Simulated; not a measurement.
Method: DFT PBE, scalar-relativistic, plane waves, PAW. Settings: cutoff 420 eV, Γ-centred meshes spaced at most about 0.3 Å⁻¹ (2π included), Gaussian smearing. No spin polarisation.

All energies are static (0 K, no zero-point motion).

Problem. Order these relaxed structures of MgO by energy, lowest first, with the energy over the lowest of them.
A.

Space group P-6m2 (No. 187). a = 2.938 Å, b = 2.938 Å, c = 2.680 Å, α = 90.00°, β = 90.00°, γ = 120.00°
| atom | site | symmetry | x | y | z |
| --- | --- | --- | --- | --- | --- |
| Mg | 1a | -6m2 | 0.0000 | 0.0000 | 0.0000 |
| O | 1d | -6m2 | 0.3333 | 0.6667 | 0.5000 |

B.

Space group P4_132 (No. 213). a = 5.393 Å, b = 5.393 Å, c = 5.393 Å, α = 90.00°, β = 90.00°, γ = 90.00°
| atom | site | symmetry | x | y | z |
| --- | --- | --- | --- | --- | --- |
| Mg | 4b | .32 | 0.8750 | 0.8750 | 0.8750 |
| O | 4a | .32 | 0.3750 | 0.3750 | 0.3750 |

Solution. A (0 meV/atom), B (170 meV/atom). Forms: A tungsten carbide type, P-6m2; B P4_132. Counting O atoms around Mg (those within 1.25 times the shortest such distance or 1.15 times the sum of covalent radii): A has Mg 6; B has Mg 3. Origin: A, reached from a Materials Project cell; B, invented. The lowest form computed isn't among them: it has the rock salt type, space group Fm-3m (No. 225), 9.6 Å³/atom, is reached from a Materials Project cell and lies 0.34 eV/atom below the best shown.

Cells relaxed within their symmetry can be saddle points. Some candidate types were left out of the draw beforehand, so a known form may be missing.
